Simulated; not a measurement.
**YOF: do energies and stresses tell the same story?**

The calculation used DFT PBEsol, scalar-relativistic, plane waves, PAW.

Plane waves to 420 eV, a k mesh through Γ of 6×6×6 on the computed 6-atom cell and Gaussian smearing (0.02 eV); no spin polarisation.

Relaxed cell: R-3m, a = 3.774 Å, b = 3.774 Å, c = 18.822 Å, α = 90.00°, β = 90.00°, γ = 120.00°, 6 atoms in the primitive cell. Whether it is the stable form of this composition wasn't checked.

Energies at zero smearing and pressures from the stress tensor, at volumes with shape and atoms relaxed:
| V (Å³/atom) | E − E(first) (meV/atom) | P (GPa) |
| --- | --- | --- |
| 12.123 | 0.00 | 10.28 |
| 12.510 | -17.91 | 4.70 |
| 12.897 | -23.44 | 0.00 |
| 13.284 | -18.51 | -3.94 |
| 13.671 | -5.11 | -7.11 |

Problem. Check P = −dE/dV between neighbouring volumes, and get the bulk modulus from the pressures alone.

Solution. With 1 eV/Å³ = 160.2 GPa:
| middle V (Å³/atom) | −ΔE/ΔV (GPa) | mean P (GPa) |
| --- | --- | --- |
| 12.317 | 7.416 | 7.490 |
| 12.704 | 2.290 | 2.350 |
| 13.091 | -2.039 | -1.970 |
| 13.478 | -5.552 | -5.526 |

The two differ by 0.07 GPa at most. The mean of two end pressures misses the average over a step by about ΔV² P″/12, up to 0.08 GPa here; with that taken off 0.04 GPa remains, from the finite cutoff, the mesh or the relaxation's tolerance. Around V = 12.897 Å³/atom, the two neighbours give B = −V ΔP/ΔV = 12.897 × 8.64 / 0.774 = 144.0 GPa, against B0 = 142.3 GPa from the Birch–Murnaghan fit of the energies.

Wall-clock times with 6 atoms in the input, where recorded: PBEsol cell relaxation, 5.1 s on 4 threads of Arm Neoverse V1; PBEsol fixed-volume relaxation (4 runs), 17 to 19 s each on one thread of Arm Neoverse V2; PBEsol single point, 48 s on one thread of Arm Neoverse V2. This isn't a like-for-like benchmark. The hosts were shared, and the program was a development build.
